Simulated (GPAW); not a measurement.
A calculation with GPAW 26.7.0 of GaAs (native input, structure from a POSCAR):

run.py

```python
from ase.io import read
from gpaw import PW
from gpaw.dft import DFT

atoms = read('POSCAR')

dft = DFT(atoms,
          mode=PW(600),
          xc='PBE',
          kpts={'size': (8, 8, 4), 'gamma': True},
          occupations={'name': 'fermi-dirac', 'width': 0.05},
          nbands=18,
          convergence={'density': 1e-05, 'energy': 1e-05},
          maxiter=150,
          txt='gpaw.txt')
print(f'Energy: {dft.calculate_energy():.6f} eV')
print('Forces (eV/A):')
print(dft.calculate_forces().round(4))
print('Stress (eV/A^3):', dft.calculate_stress().round(6))
dft.write_gpw_file('gs.gpw')
```

The input POSCAR:

```
GaAs
1.0
    3.9935904432      0.0000000000      0.0000000000
   -1.9967952216      3.4585507761      0.0000000000
    0.0000000000      0.0000000000      6.5861091900
As Ga
2 2
Direct
    0.6666666667      0.3333333333      0.8740159000
    0.3333333333      0.6666666667      0.3740159000
    0.6666666667      0.3333333333      0.4999841000
    0.3333333333      0.6666666667      0.9999841000
```

Potentials or basis: GPAW PAW data sets (gpaw-data 1.2.1), pw.

The run is started by

```sh
$ OMP_NUM_THREADS=1 python run.py
```

Measurements of this composition are mostly on another form, of space group No. 216.

Q: Write the same calculation in another form: ASE script, structure typed inline.

A: As run:

Contents of run.py:

```python
from ase import Atoms
from ase.dft.bandgap import bandgap
from ase.io import write
from ase.units import Bohr, GPa
from gpaw import GPAW, PW
from gpaw.elf import elf_from_dft_calculation

atoms = Atoms(['As', 'As', 'Ga', 'Ga'],
              cell=[[3.9935904432, 0.0, 0.0],
                    [-1.9967952216, 3.4585507761, 0.0],
                    [0.0, 0.0, 6.58610919]],
              scaled_positions=[[0.6666666667, 0.3333333333, 0.8740159],
                                [0.3333333333, 0.6666666667, 0.3740159],
                                [0.6666666667, 0.3333333333, 0.4999841],
                                [0.3333333333, 0.6666666667, 0.9999841]],
              pbc=True)

calc = GPAW(mode=PW(600),
            xc='PBE',
            kpts={'size': (8, 8, 4), 'gamma': True},
            occupations={'name': 'fermi-dirac', 'width': 0.05},
            nbands=18,
            convergence={'density': 1e-05, 'energy': 1e-05},
            maxiter=150,
            txt='gpaw.txt')
atoms.calc = calc
energy = atoms.get_potential_energy()
forces = atoms.get_forces()
stress = atoms.get_stress()
calc.write('gs.gpw')
write('result.traj', atoms)
print(f'Energy: {energy:.6f} eV')
print('Forces (eV/A):')
print(forces.round(4))
print('Stress (GPa):', (stress / GPa).round(3))
print('Fermi level:', round(calc.get_fermi_level(), 4), 'eV')
print(f'Gap: {bandgap(calc)[0]:.4f} eV, direct: {bandgap(calc, direct=True)[0]:.4f} eV')

# fields on the real-space grid
write('density.cube', atoms, data=calc.get_pseudo_density() * Bohr**3)
write('potential.cube', atoms, data=calc.get_electrostatic_potential())
write('elf.cube', atoms, data=elf_from_dft_calculation(calc).data)
```

Potentials or basis: GPAW PAW data sets (gpaw-data 1.2.1), pw.

The run is started by

```sh
$ OMP_NUM_THREADS=1 python run.py
```

Both were run:

|  | native input, structure from a POSCAR | ASE script, structure typed inline |
| --- | --- | --- |
| Pressure | 3.8 GPa | 3.8 GPa |
| Largest force | 0.021 eV/Å | 0.021 eV/Å |
| Band gap on the k mesh | 0.54 eV, direct | 0.54 eV, direct |

Keys that steer only the numerical path or the files written may differ.

Timing: of two timed runs behind this (PBE single point; inputs of 4 atoms), the shorter took 36 s of wall time and the longer 37 s, on one thread of Arm Neoverse V1. The hosts were shared, so the times are rough.
